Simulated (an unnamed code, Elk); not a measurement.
CsH: density and ELF between two neighbours

```yaml
crystal:
  lattice:
    - [3.81841, 0.00000, 0.00000]
    - [0.00000, 3.81841, 0.00000]
    - [0.00000, 0.00000, 3.81841]
  atoms:
    - { symbol: Cs, position: [0.00000, 0.00000, 0.00000] }
    - { symbol: H, position: [0.50000, 0.50000, 0.50000] }
```

Atom numbers follow the list: Cs1, H2.

Conventional cell: a = 3.818 Å, b = 3.818 Å, c = 3.818 Å, α = 90.00°, β = 90.00°, γ = 90.00°. Cs (atom 1) has 8 H at 3.31 Å as nearest neighbours. H (atom 2) is surrounded by 8 Cs at 3.31 Å.

The cell is the one relaxed in the Materials Project (mp-632319), not relaxed further here; entries there can be hypothetical.

Spin–orbit coupling is left out, though it moves levels of the heavy atoms by tenths of an eV or more.

All numbers below come from DFT, PBE, all-electron APW+lo, Dirac cores, scalar-relativistic bands (Elk 11.2.3 with local patches).

Settings: a Γ-centred 6×6×6 k mesh, Fermi–Dirac smearing of 0.0272 eV, R·Kmax = 8 on the mean sphere radius, lmax = 10, no spin polarisation; Elk's stock basis has no local orbital for empty d or f shells, so empty levels can lie too high; the unnamed code's LAPW agrees with Elk's plain run of this crystal within 0.15 eV in the gap (where the two part, Elk's levels and gaps are left out).

The line runs from the nucleus of Cs1 to its nearest neighbour, H2 or a periodic image of it, 3.307 Å away.

Sphere radii: Cs 2.80, H 1.40 bohr.

The ELF can kink where the line crosses a sphere's surface.

Rows next to the minimum are withheld:

```
x (Å)  density (e/Å³)   ELF
0.112             935  0.64
0.336            41.8  0.72
0.560            6.36  0.40
0.785            1.69  0.40
1.009           0.784  0.76
1.233           0.344  0.75
1.457           0.145  0.42
2.354           0.114  0.93
2.578           0.209  1.00
2.802           0.417  1.00
3.027           0.893  1.00
```

Task: What are the place and value of the density minimum between the two nuclei?

Result: 0.055 e/Å³, about 1.91 Å from Cs1, where the ELF is 0.08.

Wall times with 2 atoms in the input: unnamed code, 5.7 s on one thread of Arm Neoverse V1. Each time covers all that its run computed. The hosts were shared, so the times are rough. The unnamed code was a development build.
